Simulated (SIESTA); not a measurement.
Crystal: BaFeO3.

```
CELL_PARAMETERS angstrom
4.02000 0.00000 0.00000
0.00000 4.02000 0.00000
0.00000 0.00000 4.02000
ATOMIC_POSITIONS crystal
Ba 0.00000 0.00000 0.00000
Fe 0.50000 0.50000 0.50000
O 0.50000 0.00000 0.50000
O 0.00000 0.50000 0.50000
O 0.50000 0.50000 0.00000
```

```yaml
Program: SIESTA 5.4.2
Task: single point
Functional: PBEsol
Potentials_or_basis: PseudoDojo 0.4 standard (PBEsol files)
Basis: DZP (energy shift 0.003 Ry; two zetas on semicore shells; d shell added on Ba)
Grid_cutoff: 800 Ry
Energy_shift: 0.003 Ry
k_mesh: 7 × 7 × 7
Occupations: fermi-dirac, width 0.05 eV
Spin: collinear spin, ferromagnetic start
Starting_moments: "[0.0, 3.0, 0.0, 0.0, 0.0] μB"
```

On this cell: pressure -10.4 GPa; largest force zero by symmetry; net moment 3.88 μB per cell; site moments Ba -0.01; Fe +3.25; O +0.21 μB; band gap on the k mesh none (metal or under the smearing width).

The same run follows on a disturbed copy (atoms moved at random, drawn with an rms of 0.05 Å):

```
Ba Fe O
1.0
     4.02000    0.00000    0.00000
     0.00000    4.02000    0.00000
     0.00000    0.00000    4.02000
Ba Fe O
1 1 3
Cartesian
  -0.0075 0.0650 -0.0372
  2.0121 2.0223 2.0429
  2.0724 -0.0250 2.0722
  -0.0039 1.9864 2.0105
  2.0303 2.0578 -0.0533
```

Problem. What does the disturbed cell give?

Solution. The energy (extrapolated to zero smearing) moves by +11.1 meV/atom; pressure -9.6 GPa; largest force 0.640 eV/Å; net moment 3.87 μB per cell; site moments Ba -0.01; Fe +3.24; O +0.21, +0.22 μB; band gap on the k mesh none (metal or under the smearing width).

Forces in eV/Å, atoms in the order of the input:
```
Ba   0.159 -0.357  0.323
Fe   0.108  0.279  0.172
O   -0.361  0.173 -0.499
O    0.241  0.134 -0.190
O   -0.146 -0.227  0.193
```

Stress tensor (GPa, compression positive):
```
-10.03  -0.06   0.15
 -0.06  -9.80  -0.42
  0.15  -0.42  -9.00
```

Caveats: this set's barium file shifts pressures by up to 1 GPa against other sets; short orbitals over semicore shells can move pressures by several GPa; the basis of atomic orbitals isn't converged, which shifts pressures, moduli and gaps; a cell with one magnetic atom can't hold antiferromagnetic order, which such compounds often take; semilocal functionals often make such compounds metallic where correlation or magnetic order opens a gap, which also shifts bond lengths.

Timing: two timed runs behind this (PBEsol single point; inputs of 5 atoms) took 4.2 min of wall time each, on one thread of Arm Neoverse V1. Launch command of the longer: `siesta BaFeO3.fdf > BaFeO3.out 2>&1`. The hosts were shared with other jobs.
